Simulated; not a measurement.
Crystal: LaSe.

```xyz
2
Lattice="0.0000 3.0300 3.0300 3.0300 0.0000 3.0300 3.0300 3.0300 0.0000" Properties=species:S:1:pos:R:3 pbc="T T T"
La    0.0000    0.0000    0.0000
Se    3.0300    3.0300    3.0300
```

* Program: an electronic-structure code
* Task: relaxation of cell and atoms
* Functional: revPBE
* Potentials or basis: all-electron LAPW, scalar-relativistic
* Basis error allowed: 0.001 eV/atom
* k mesh: 8 × 8 × 8
* Occupations: fermi-dirac, width 0.05 eV
* Spin: no spin polarisation

At the start: volume 27.82 Å³/atom.

Question: Where does the relaxation end?

Answer: Over 5 steps the energy falls by 10.8 meV/atom and the volume is 29.01 Å³/atom (+4.3 %); space group Fm-3m (No. 225, to 0.05 Å).

The path:
```csv
step,energy change (eV),largest force (eV/Å),volume (Å³)
1,0.0000,0.0000,55.64
2,-0.0032,0.0000,60.43
3,-0.0214,0.0000,58.22
4,-0.0215,0.0000,58.02
5,-0.0215,0.0000,58.02
```

Final structure:
```xyz
2
Lattice="0.0000 3.0727 3.0727 3.0727 0.0000 3.0727 3.0727 3.0727 0.0000" Properties=species:S:1:pos:R:3 pbc="T T T"
La    0.0000    0.0000    0.0000
Se    3.0727    3.0727    3.0727
```

Cost: the revPBE cell relaxation behind this (2 atoms in its input) needed 16 s of wall time on 2 threads of Arm Neoverse V1, with a peak memory of 0.31 GiB. Command: `dft run input.yaml --threads 2 --pin off --max-ram 6144MiB --backend cpu --events-out ev --progress --plain --runs-dir out`. The host was shared, and the program was a development build.
